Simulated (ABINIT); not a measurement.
Set up this calculation in ABINIT 10.8.3 (patched build), as the native input.

```
Task                : band structure
Functional          : PBE
Potentials or basis : PseudoDojo NC SR PBE v0.4.1 standard
Cutoff              : 1143 eV
k mesh              : 8 × 8 × 8
Occupations         : fermi-dirac, width 0.05 eV
Spin                : no spin polarisation
```

The system is AlAs.

```
As Al
1.0
     0.00000    2.83040    2.83040
     2.83040    0.00000    2.83040
     2.83040    2.83040    0.00000
As Al
1 1
Direct
  0.75000 0.75000 0.75000
  0.00000 0.00000 0.00000
```

One way to write it, as run:

run.abi

```
ndtset 2

pp_dirpath "./"
pseudos "As.upf, Al.upf"

acell 3*1.0 Angstrom
rprim
     0.0000000000     2.8304000000     2.8304000000
     2.8304000000     0.0000000000     2.8304000000
     2.8304000000     2.8304000000     0.0000000000
ntypat 2
znucl 33 13
natom 2
typat 1 2
xred
     0.7500000000     0.7500000000     0.7500000000
     0.0000000000     0.0000000000     0.0000000000

ecut 1142.878222 eV

ixc 11

occopt 3
tsmear 0.00183747

nstep 100

iomode 3
prtwf 0
prteig 0
prtebands 0
enunit 1
prtden1 1

kptopt1 1
ngkpt1 8 8 8
nshiftk1 1
shiftk1 0.0 0.0 0.0
nband1 13
tolvrs1 1.0e-10

iscf2 -2
getden2 1
nband2 17
nbdbuf2 2
tolwfr2 1.0e-12
kptopt2 -9
ndivsm2 6
prteig2 1
prtvol2 -3
kptbounds2
     0.0000000000     0.0000000000     0.0000000000
     0.5000000000     0.0000000000     0.5000000000
     0.5000000000     0.2500000000     0.7500000000
     0.3750000000     0.3750000000     0.7500000000
     0.0000000000     0.0000000000     0.0000000000
     0.5000000000     0.5000000000     0.5000000000
     0.6250000000     0.2500000000     0.6250000000
     0.5000000000     0.2500000000     0.7500000000
     0.5000000000     0.5000000000     0.5000000000
     0.3750000000     0.3750000000     0.7500000000
```

Potentials or basis: PseudoDojo NC SR PBE v0.4.1 standard.

Launch:

```console
$ abinit run.abi > log 2>&1
```

It gave:

The pressure is 2.6 GPa. The band gap on the k mesh is 1.44 eV, indirect (least direct gap 2.05 eV), the band gap along the path is 1.44 eV, indirect (least direct gap 2.05 eV) and the valence electrons inside the program's atomic spheres are As 12.43; Al 0.89.

It took 3.9 min on 1 thread of Arm Neoverse V1, on a shared host, peak memory 0.19 GiB.
